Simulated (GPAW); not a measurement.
Crystal: Au.

```
Au
1.0
    -1.65727    1.65727    1.65727
     1.65727   -1.65727    1.65727
     1.65727    1.65727   -1.65727
Au
1
Direct
  0.00000 0.00000 0.00000
```

This isn't the form of Au at room conditions, which is fcc.

```yaml
Program: GPAW 26.7.0
Task: relaxation of cell and atoms
Functional: PBEsol
Dispersion: D3(BJ)
Potentials_or_basis: PAW data sets generated in the run's folder for this functional
Cutoff: 600 eV
Basis: pw
k_mesh: 11 × 11 × 11
Occupations: fermi-dirac, width 0.05 eV
Spin: no spin polarisation
```

At the start: pressure -12.1 GPa; volume 18.21 Å³/atom.

Where does the relaxation end?

Over 4 steps the energy falls by 58.6 meV/atom and the volume is 16.80 Å³/atom (-7.7 %); space group Im-3m (No. 229, to 0.05 Å).

Step by step:
```tsv
step	energy change (eV)	largest force (eV/Å)	pressure (GPa)	volume (Å³)
1	0.0000	0.0000	-12.10	18.21
2	-0.0539	0.0000	-3.89	17.17
3	-0.0585	0.0000	0.77	16.73
4	-0.0586	0.0000	-0.03	16.80
```

Final structure:
```cif
data_structure
_symmetry_space_group_name_H-M 'P 1'
_symmetry_Int_Tables_number 1
_cell_length_a 2.7945
_cell_length_b 2.7945
_cell_length_c 2.7945
_cell_angle_alpha 109.471
_cell_angle_beta 109.471
_cell_angle_gamma 109.471
_cell_volume 16.80
loop_
_atom_site_label
_atom_site_type_symbol
_atom_site_fract_x
_atom_site_fract_y
_atom_site_fract_z
_atom_site_occupancy
Au1 Au 0.00000 0.00000 0.00000 1
```

Caveat: with this Au data set, volumes or pressures lay over 1.5 % or 2 GPa off other programs in two to four cells of ten; the real-space grid changes only in steps as the cell moves; pairwise dispersion overbinds metals, which lowers pressure and volume.

The PBEsol+D3(BJ) cell relaxation behind this needed 36 s on one thread of Arm Neoverse V1. The host was shared, so the time is rough.
